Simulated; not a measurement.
Input and command of a calculation (plane waves; scalar-relativistic PAW potentials unless the input names others):

```yaml
crystal:
  lattice:
    - [0.0, 3.0380341905, 3.0380341905]
    - [3.0380341905, 0.0, 3.0380341905]
    - [3.0380341905, 3.0380341905, 0.0]
  atoms:
    - { symbol: Xx, position: [0.0, 0.0, 0.0] }
    - { symbol: As, position: [0.75, 0.75, 0.75] }
basis:
  ecutwfc: 420
kpoints:
  mp_grid: { grid: [12, 12, 12] }
hamiltonian:
  xc: pbe
scf:
  occupations: { method: fermi_dirac, width: 0.15 }
  max_iter: 75
output:
  forces: true
  eigenvalues: true
  stress: true
```

```bash
dft run input.yaml --threads 1 --pin off --max-ram 3072MiB --backend cpu --events-out ev --progress --plain --runs-dir out
```

Task: What will the program do with this input?

Result: The program refuses it, because of an unknown element (crystal.atoms[0].symbol: "In" → "Xx"). With the sound run's settings it is accepted.

Abridged log:
```
Error: YAML parse error: error: line 7 column 17: `Xx` is not an element symbol (H … Og, case-exact)
 --> <input>:7:17
  |
5 |     - [3.0380341905, 3.0380341905, 0.0]
6 |   atoms:
7 |     - { symbol: Xx, position: [0.0, 0.0, 0.0] }
  |                 ^ `Xx` is not an element symbol (H … Og, case-exact)
8 |     - { symbol: As, position: [0.75, 0.75, 0.75] }
9 | basis:
  |
```